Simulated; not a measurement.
## TiRh under changes of volume

One of the cells (14.955 Å³/atom); the others are scaled copies at fixed shape and fractional positions:

```
CELL_PARAMETERS angstrom
2.98800 0.00000 0.00000
0.00000 2.98800 0.00000
0.00000 0.00000 3.35000
ATOMIC_POSITIONS crystal
Rh 0.00000 0.00000 0.00000
Ti 0.50000 0.50000 0.50000
```

* Program: an electronic-structure code
* Functional: PBE0
* Potentials or basis: built-in PAW
* Cutoff: 420 eV (not typed: the program's choice for these potentials)
* k mesh: 4 × 4 × 4
* Occupations: fermi-dirac, width 0.05 eV
* Spin: no spin polarisation

```csv
volume (Å³/atom),energy over the lowest point (meV/atom),pressure (GPa)
14.057,14.28,7.1
14.356,?,?
14.656,0.00,-1.4
14.955,6.61,-5.5
15.254,20.39,-9.2
15.553,28.90,-11.7
15.852,53.68,-14.7
```

**Question.** What does the run at 14.356 Å³/atom give?

**Answer.** Energy over the lowest point 1.99 meV/atom; pressure 2.9 GPa.

The energies don't lie on one smooth curve, so no fit is given. The run at 15.254 Å³/atom lies farthest off, from a change of basis, grid or state.

Energies are extrapolated to zero smearing.

Caveats: all runs use coarse meshes; the PAW data sets come from PBE, with cores solved anew for the run's functional, which leaves a small shift of forces and pressure; the thresholds are loose for stress.

Cost: 7 timed runs behind this (PBE0 single point; inputs of 2 atoms) took 45 to 56 s of wall time each (median 48 s), on 2 threads of Intel Xeon at 2.5 GHz (Skylake/Cascade Lake). Launch command: `dft run input.yaml --threads 2 --pin off --max-ram 5632MiB --backend cpu --events-out ev --progress --plain --runs-dir out`. The hosts were shared, so the times are rough. The program was a development build.
